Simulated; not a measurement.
# MnAu (P4/mmm): reference runs

How does MnAu come out in PBEsol? The cell is run as given and disturbed.

Program: an electronic-structure code. These are calculated values, not measurements. Logs are shortened: lines on timing, memory, paths and dates and some standing lists are left out, and cuts for length are marked.

## 1. Starting point

Symmetry: P4/mmm, No. 123, tetragonal system. The conventional cell has a = 3.189 Å, b = 3.189 Å, c = 3.310 Å, α = 90.00°, β = 90.00°, γ = 90.00°. Au (site symmetry 4/mmm) is surrounded by 8 Mn at 2.80 Å and 4 Au at 3.19 Å. Mn (site symmetry 4/mmm) is surrounded by 8 Au at 2.80 Å and 4 Mn at 3.19 Å.

The cell comes from a database or a generator and needn't be the stable form of this composition.

## 2. Single point, PBEsol, collinear spin, ferromagnetic start

Contents of input.yaml:

```yaml
crystal:
  lattice:
    - [3.188725, 0.0, 0.0]
    - [0.0, 3.188725, 0.0]
    - [0.0, 0.0, 3.309863]
  atoms:
    - { symbol: Au, position: [0.0, 0.0, 0.0] }
    - { symbol: Mn, position: [0.5, 0.5, 0.5], spin: 4.0 }
kpoints:
  mp_grid: { grid: [8, 8, 8] }
scf:
  occupations: { method: fermi_dirac, width: 0.05 }
hamiltonian:
  xc: pbesol
  pseudopotentials: { kind: all_electron, lapw: { basis_error: 0.001 } }
magnetization:
  spin_polarized: true
output:
  forces: true
  stress: true
  eigenvalues: true
  populations: true
```

Potentials or basis: all-electron LAPW, scalar-relativistic.

The run is started by

```console
dft run input.yaml --threads 2 --pin off --max-ram 6144MiB --backend cpu --events-out ev --progress --plain --runs-dir out
```

What it wrote:

```text
Warning: RAYON_NUM_THREADS=2 ignored (pool sized by the plan → 2); use --threads N
Au: projections on atomic orbitals take those of the free atom 1s2 2s2 2p6 3s2 3p6 3d10 4s2 4p6 4d10 4f14 5s2 5p6 5d10 6s1, of charge +0.00 (hamiltonian.pseudopotentials.projection_atoms)
Mn: projections on atomic orbitals take those of the free atom 1s2 2s2 2p6 3s2 3p6 3d5 4s2, of charge +0.00 (hamiltonian.pseudopotentials.projection_atoms)
LAPW: plane waves up to 8.067 Å⁻¹, error target 1.0e-3 eV per atom; small_component_spin mean_spin; Mn in spheres of 1.355 Å, 15 of its electrons in bands, Dirac shells []; Au in spheres of 1.442 Å, 43 of its electrons in bands, Dirac shells [] (how accurate: hamiltonian.pseudopotentials.lapw.basis_error, Limitations)
Engine: dft, aarch64-unknown-linux-gnu
Pseudopotentials: kind: all_electron
Pseudopotential: Au, LAPW, valence charge 43, lapw/all_electron/scalar/gaussian/Au, Koelling and Harmon's equation, gaussian nucleus
Pseudopotential: Mn, LAPW, valence charge 15, lapw/all_electron/scalar/gaussian/Mn, Koelling and Harmon's equation, gaussian nucleus
Functional definition: PBEsol
  exchange = pbesol_x
  correlation = pbesol_c
Crystal: 2 atoms, lattice volume = 33.655 Å³
Basis set: ecut = 247.96996033902687 eV, 289 PW (Γ), exchange–correlation at level 2
Bands: 38, of which v1, the nominal top of the filled ones, is band 29 counted from 1 (28 counted from 0)
Symmetry: 16 space group operations
Space group: P4/mmm (ITA 123), of the structure as read, at distance tolerance 3.2e-5 Å
Magnetic group: BNS 123.339 (UNI 999), of the structure as read, at distance tolerance 3.2e-5 Å
k-points: 75 of 512
Non-local potential: Au, projectors of the file, none
Non-local potential: Mn, projectors of the file, none
Initial density: superposition of atomic densities (chi_scale 0.1, normalization cell, long waves kept (reshape's long-wave potential 0.00 eV rms))
Starting moments: Σ|m| = 4 μB on 1 of 2 sites
Initial wavefunctions: plane waves of lowest kinetic energy (no species holds an atomic orbital)
Functional: x = pbesol(κ = 0.804, μ = 0.12345679012345678), c = pbesol(β = 0.046)
iter 1 solved again at ethr=2.14e-3 eV; its pass at ethr=1.00e-1 eV (dr2=1.24e0 eV) is discarded
SCF iter   1: F=—  HF=-548581.482200 eV  |F-HF|=—  |Δ(HF+E_count)|=         —  Δρ=2.57e-2 (↑2.23e-2 ↓2.57e-2)  dr2=1.24e0  dr2_m=3.63e-3  M=4.018 μB ∫|m|=4.083 μB  β_m=0.30  ethr=2.14e-3  ⟨swp⟩=2.0  Hψ=36149  notcnv=0
Mixer restart at iter 1: flushing history
preconditioner: auto → Kerker (q_TF=auto, 2.987 Å⁻¹)  [metal: Δε(μ)=0.010 eV  Ē_g=11.040 eV  σ=0.050 eV  W_gap=0.05  n_scr=18 (ndim 8)  ℏωp=27.2 eV  f_vac=0.000  D(μ)=2.24/eV (n_scr^D=26)]
spin=Collinear: Kerker preconditioning applied to the charge; magnetization (m = ρ↑ − ρ↓) channel mixes plain (no charge-response kernel on spin).
iter 2 solved again at ethr=4.02e-5 eV; its pass at ethr=2.14e-3 eV (dr2=2.33e-2 eV) is discarded
SCF iter   2: F=—  HF=-548580.567591 eV  |F-HF|=—  |Δ(HF+E_count)|=   9.15e-1  Δρ=8.54e-3 (↑5.33e-3 ↓8.54e-3)  dr2=2.33e-2  dr2_m=8.29e-3  M=4.129 μB ∫|m|=4.225 μB  β_m=0.30  ethr=4.02e-5  ⟨swp⟩=2.0  Hψ=28251  notcnv=0
SCF iter   3: F=—  HF=-548580.516915 eV  |F-HF|=—  |Δ(HF+E_count)|=         —  Δρ=6.17e-3 (↑5.41e-3 ↓6.17e-3)  dr2=2.59e-2  dr2_m=4.99e-3  M=4.134 μB ∫|m|=4.237 μB  β_m=0.59  ethr=4.01e-5  ⟨swp⟩=2.0  Hψ=16138  notcnv=0
the basis was enlarged: its passes take 441.2 KiB over the memory plan, 2 of 2 planned eigensolver slots
SCF iter   4: F=—  HF=-548580.515648 eV  |F-HF|=—  |Δ(HF+E_count)|=   1.27e-3  Δρ=2.70e-3 (↑2.12e-3 ↓2.70e-3)  dr2=6.66e-3  dr2_m=9.23e-5  M=4.104 μB ∫|m|=4.234 μB  β_m=0.51  ethr=4.01e-5  ⟨swp⟩=2.1  Hψ=15883  notcnv=0
SCF iter   5: F=—  HF=-548580.501494 eV  |F-HF|=—  |Δ(HF+E_count)|=   1.42e-2  Δρ=1.24e-3 (↑1.10e-3 ↓1.24e-3)  dr2=2.68e-3  dr2_m=1.22e-5  M=4.117 μB ∫|m|=4.253 μB  β_m=0.54  ethr=1.15e-5  ⟨swp⟩=2.0  Hψ=16008  notcnv=0
SCF iter   6: F=—  HF=-548580.501648 eV  |F-HF|=—  |Δ(HF+E_count)|=   1.54e-4  Δρ=9.32e-4 (↑8.33e-4 ↓9.32e-4)  dr2=1.66e-3  dr2_m=6.24e-6  M=4.115 μB ∫|m|=4.253 μB  β_m=0.77  ethr=4.61e-6  ⟨swp⟩=2.0  Hψ=15947  notcnv=0
SCF iter   7: F=—  HF=-548580.501710 eV  |F-HF|=—  |Δ(HF+E_count)|=   6.24e-5  Δρ=2.35e-4 (↑2.35e-4 ↓2.30e-4)  dr2=1.54e-4  dr2_m=8.65e-8  M=4.113 μB ∫|m|=4.255 μB  β_m=0.84  ethr=2.87e-6  ⟨swp⟩=2.0  Hψ=15424  notcnv=0
SCF iter   8: F=—  HF=-548580.501684 eV  |F-HF|=—  |Δ(HF+E_count)|=   2.64e-5  Δρ=6.46e-5 (↑5.62e-5 ↓6.46e-5)  dr2=6.66e-6  dr2_m=8.15e-8  M=4.114 μB ∫|m|=4.255 μB  β_m=0.92  ethr=2.66e-7  ⟨swp⟩=2.0  Hψ=15992  notcnv=0
SCF iter   9: F=—  HF=-548580.501684 eV  |F-HF|=—  |Δ(HF+E_count)|=   4.23e-7  Δρ=2.04e-5 (↑2.04e-5 ↓1.73e-5)  dr2=6.44e-7  dr2_m=3.23e-9  M=4.114 μB ∫|m|=4.255 μB  β_m=0.96  ethr=1.15e-8  ⟨swp⟩=2.1  Hψ=16005  notcnv=0
SCF iter  10: F=-548580.501684 eV  HF=-548580.501684 eV  |F-HF|=3.55e-8  |Δ(HF+E_count)|=   1.56e-8  Δρ=5.90e-6 (↑5.90e-6 ↓5.29e-6)  dr2=4.54e-8  dr2_m=1.88e-10  M=4.114 μB ∫|m|=4.255 μB  ethr=1.11e-9  ⟨swp⟩=2.0  Hψ=15992  notcnv=0
SCF 1 converged in 10 iterations: F = -548580.501684 eV  dr2 = 4.54e-8
SCF converged after 10 iterations
Magnetization: 4.1143 μB (31.0572 up, 26.9428 down)
Absolute magnetization: 4.2553 μB (∫|ρ↑−ρ↓|)
Spin contamination: 0.1287 ħ² per cell (⟨S²⟩ above its minimum at these occupations)
Per-site moments (μB) at R_I (Å): [(0.0659040512735416, 1.4423626077615208), (3.9938104697300325, 1.3545609877926525)]
Free energy (F): -548580.501684 eV
Harris-Foulkes:  -548580.501684 eV  (|F-HF|=3.55e-8)
Internal energy: -548580.491355 eV  (E = F + TS)
E sigma→0 (E₀):  -548580.496519 eV
Entropy (-TS):   -0.010329 eV (-5.165 meV/atom)
Fermi energy:    19.272827 eV
--- Per-component energies (eV) ---
  E_band       = -4290.402190
  E_kinetic    = 621193.206273
  E_xc         = -11164.391496
  E_electrostatic = -1158609.306132  (all electrons and nuclei)
  E_smearing   = -0.010329  (= −TS)
  E_closure    = 0.000000  (closes the sum)
  E_atoms      = -548566.716174  (free atoms, spherical and without spin; not in F)
  Σ components = -548580.501684   (vs F -548580.501684, Δ=0.00e0)
  Basis errors (estimates in eV, not in F): energy 2.7e-4 per atom: plane waves 2.3e-4 (1.2e-4 summed), levels above the bands 6.6e-119, relativity 1.4e-8, radial functions 3.8e-5, core shells 1.3e-8; eigenvalues (radial functions only) 2.7e-6; not estimated: angular momenta, meshes, grids; target (lapw.basis_error) 1.0e-3; muffin-tin radii Mn 1.355 Å, Au 1.442 Å
--- Forces (eV/Å), atoms counted from 1 ---
  atom   1  Au    -0.00000000     0.00000000     0.00000000
  atom   2  Mn     0.00000000     0.00000000     0.00000000
  max |Σ_I F_I| component: 5.87e-30 eV/Å
--- Stress (GPa, compression-positive) ---
       -7.614778       0.000000       0.000000
        0.000000      -7.614778       0.000000
        0.000000       0.000000      -8.184716
  P = ⅓ Tr σ = -7.8048 GPa (-78.048 kbar)
--- Band table (eV; the first three rows and the last of 150) ---
  k-point 0 ↑: bands = ["-303.7975", "-303.7975", "-303.7929", "-303.7759", "-303.7740", "-86.7056", "-61.8580", "-59.7691", "-59.7554", "-59.7536", "-59.7536", "-59.7431", "-59.7411", "-59.7411", "-38.0726", "-38.0606", "-38.0606", "-30.7245", "-30.7067", "-30.7067", "10.0913", "13.1112", "13.1117", "14.9439", "14.9439", "15.1260", "16.8104", "16.9755", "17.7346", "17.7746", "17.7746", "24.5914", "25.6793", "25.6793", "30.2383", "32.2053", "32.5889", "36.2295"]
  k-point 1 ↑: bands = ["-303.7975", "-303.7975", "-303.7929", "-303.7759", "-303.7740", "-86.7055", "-61.8579", "-59.7691", "-59.7554", "-59.7536", "-59.7536", "-59.7431", "-59.7410", "-59.7410", "-38.0755", "-38.0603", "-38.0603", "-30.7271", "-30.7067", "-30.7067", "10.3421", "13.1968", "13.2375", "14.9269", "14.9269", "15.1845", "16.7011", "16.9967", "17.5794", "17.5794", "17.6620", "23.1177", "26.1981", "26.1981", "31.3473", "32.3946", "32.8483", "36.0976"]
  k-point 2 ↑: bands = ["-303.7975", "-303.7975", "-303.7929", "-303.7759", "-303.7740", "-86.7054", "-61.8575", "-59.7691", "-59.7554", "-59.7535", "-59.7535", "-59.7432", "-59.7410", "-59.7410", "-38.0825", "-38.0596", "-38.0596", "-30.7335", "-30.7066", "-30.7066", "11.0455", "13.4294", "13.5673", "14.8885", "14.8885", "15.3415", "16.4108", "17.0341", "17.1606", "17.1606", "17.4708", "20.6622", "27.5744", "27.5744", "31.6197", "31.9627", "35.6497", "35.8873"]
  k-point 74 ↓: bands = ["-303.7845", "-303.7845", "-303.7798", "-303.7650", "-303.7633", "-86.6220", "-59.7491", "-59.7375", "-59.7354", "-59.7354", "-59.7264", "-59.7246", "-59.7246", "-57.6541", "-37.9968", "-37.9968", "-37.9915", "-26.6119", "-26.6119", "-26.6072", "13.6493", "13.7497", "13.7497", "16.2888", "16.4519", "18.0528", "18.1243", "18.1243", "21.4128", "21.5095", "22.2976", "25.9715", "25.9715", "26.2111", "26.2222", "26.7278", "26.7278", "27.0512"]
--- Löwdin populations: 2 sites ---
  site symbol       q [e]    m [muB]
     0     Au     78.9671     0.0639
     1     Mn     24.5769     4.1155
  spilling = 0.004385 (of n_electrons = 104.000000)
```

Run time: 28 s. Hardware: 2 threads of Arm Neoverse V2, shared host; peak memory 0.66 GiB.

Results:

```yaml
Free_energy: -548580.5017 eV
Pressure: -7.8 GPa
Band_gap_on_the_k_mesh: none (metal or under the smearing width)
Net_moment: 4.11 μB per cell
Absolute_moment: 4.26 μB per cell
Site_moments: Au +0.07; Mn +3.99 μB
```

Stress tensor (GPa, compression positive):
```
-7.61  0.00  0.00
 0.00 -7.61  0.00
 0.00  0.00 -8.18
```

Spin-orbit coupling is left out, which matters for the levels of Au.

## 3. Equation of state, PBEsol, collinear spin, ferromagnetic start

Potentials or basis: all-electron LAPW, scalar-relativistic.

This step only gathers the single runs of the series.

What came out:

```
Equilibrium volume                        : 15.62 Å³/atom (rough: see the caveat)
Bulk modulus at fixed shape and positions : 123 GPa (rough)
```

Energy against volume, from the lowest point:
| volume (Å³/atom) | energy (meV/atom) |
| --- | --- |
| 15.818 | 0.00 |
| 16.154 | 5.62 |
| 16.491 | 15.99 |
| 16.827 | 30.49 |
| 17.164 | 48.66 |
| 17.500 | 70.15 |
| 17.837 | 94.64 |

Caveat: the minimum lies near or beyond the end of the volumes run; the cell was scaled at fixed shape and fractional positions, which overstates the stiffness of a crystal with free parameters, most of all of layers and chains. The run has no spin-orbit coupling, so splittings on Au are missing.

## 4. Single point, PBEsol, collinear spin, ferromagnetic start (atoms moved at random, drawn with an rms of 0.05 Å)

input.yaml: that of step 2 with these lines changed.

```diff
@@ -6,4 +6,4 @@
   atoms:
-    - { symbol: Au, position: [0.0, 0.0, 0.0] }
-    - { symbol: Mn, position: [0.5, 0.5, 0.5], spin: 4.0 }
+    - { symbol: Au, position: [-0.018408, -0.006436, 0.010024] }
+    - { symbol: Mn, position: [0.498924, 0.501591, 0.503432], spin: 4.0 }
 kpoints:
```

The run is started by

```console
dft run input.yaml --threads 2 --pin off --max-ram 6144MiB --backend cpu --events-out ev --progress --plain --runs-dir out
```

Run time: 2.8 min. Hardware: 2 threads of Arm Neoverse V2, shared host; peak memory 1.3 GiB.

Results (log left out):

* Free energy: -548580.4947 eV
* Pressure: -7.6 GPa
* Largest force: 0.217 eV/Å
* Band gap on the k mesh: none (metal or under the smearing width)
* Net moment: 4.11 μB per cell
* Absolute moment: 4.25 μB per cell
* Site moments: Au +0.07; Mn +3.98 μB

Forces on the atoms (eV/Å):
```
Au   0.183  0.086 -0.079
Mn  -0.183 -0.086  0.079
```

Stress tensor (GPa, compression positive):
```
-7.49  0.10 -0.09
 0.10 -7.42 -0.04
-0.09 -0.04 -7.98
```

Levels at points of the mesh, in eV from the Fermi level:
Spin up:
| k point | band 28 | band 29 | band 30 | band 31 | band 32 | band 33 | band 34 | band 35 |
| --- | --- | --- | --- | --- | --- | --- | --- | --- |
| (0.00, 0.00, 0.00) | -2.30 | -1.54 | -1.51 | -1.49 | 5.32 | 6.41 | 6.43 | 10.96 |
| (0.00, 0.00, -0.50) | -2.63 | -2.60 | -2.47 | -2.12 | -1.50 | 11.91 | 11.95 | 12.10 |
| (0.00, -0.50, 0.00) | -2.74 | -2.62 | -2.18 | -2.04 | -1.21 | 11.29 | 11.74 | 12.17 |
| (0.00, -0.50, -0.50) | -1.94 | -1.31 | -1.31 | -1.01 | -1.01 | 2.23 | 4.73 | 12.85 |
| (-0.50, 0.00, 0.00) | -2.75 | -2.63 | -2.18 | -2.05 | -1.20 | 11.27 | 11.74 | 12.23 |
| (-0.50, 0.00, -0.50) | -1.93 | -1.30 | -1.30 | -1.01 | -1.01 | 2.23 | 4.73 | 12.84 |
| (-0.50, -0.50, 0.00) | -1.87 | -1.27 | -1.27 | -0.80 | -0.79 | 2.52 | 5.09 | 12.25 |
| (-0.50, -0.50, -0.50) | -2.88 | -1.95 | -1.85 | 3.05 | 5.23 | 5.28 | 5.29 | 5.48 |
Spin down:
| k point | band 23 | band 24 | band 25 | band 26 | band 27 | band 28 | band 29 | band 30 | band 31 | band 32 |
| --- | --- | --- | --- | --- | --- | --- | --- | --- | --- | --- |
| (0.00, 0.00, 0.00) | -5.81 | -3.95 | -3.94 | -3.79 | 0.76 | 0.93 | 1.84 | 1.85 | 1.85 | 5.84 |
| (0.00, 0.00, -0.50) | -4.35 | -4.35 | -4.06 | -3.58 | -2.40 | 0.01 | 0.70 | 0.71 | 1.51 | 2.20 |
| (0.00, -0.50, 0.00) | -4.56 | -4.39 | -3.85 | -3.67 | -1.94 | 0.08 | 0.48 | 0.69 | 1.43 | 2.47 |
| (0.00, -0.50, -0.50) | -4.63 | -4.57 | -3.02 | -1.56 | -0.63 | -0.61 | 1.08 | 1.85 | 1.89 | 2.13 |
| (-0.50, 0.00, 0.00) | -4.56 | -4.39 | -3.85 | -3.67 | -1.94 | 0.08 | 0.48 | 0.68 | 1.43 | 2.47 |
| (-0.50, 0.00, -0.50) | -4.64 | -4.58 | -3.02 | -1.55 | -0.63 | -0.61 | 1.09 | 1.86 | 1.90 | 2.13 |
| (-0.50, -0.50, 0.00) | -4.82 | -4.81 | -2.86 | -1.26 | -0.39 | -0.39 | 1.33 | 1.87 | 1.88 | 2.21 |
| (-0.50, -0.50, -0.50) | -5.52 | -2.99 | -2.82 | -1.22 | -1.15 | -1.15 | 2.14 | 2.24 | 3.03 | 6.64 |

## 5. Summary

```tsv
task	cell	cutoff (eV)	basis error allowed	gap on the mesh (eV)	pressure (GPa)	moment (μB)
single point	as given	248	0.001 eV/atom	none	-7.8	4.11
equation of state	as given	-	0.0005 eV/atom	-	-	-
single point	atoms moved at random, drawn with an rms of 0.05 Å	261	0.001 eV/atom	none	-7.6	4.11
```

Alike in all rows: level PBEsol; potentials or basis all-electron LAPW, scalar-relativistic; spin collinear, ferromagnetic start; k mesh 8 × 8 × 8; smearing fermi-dirac 0.05 eV.

Caveats: the minimum lies near or beyond the end of the volumes run (some runs); the cell was scaled at fixed shape and fractional positions, which overstates the stiffness of a crystal with free parameters, most of all of layers and chains (some runs).

Compare energies only between runs with the same functional and basis.
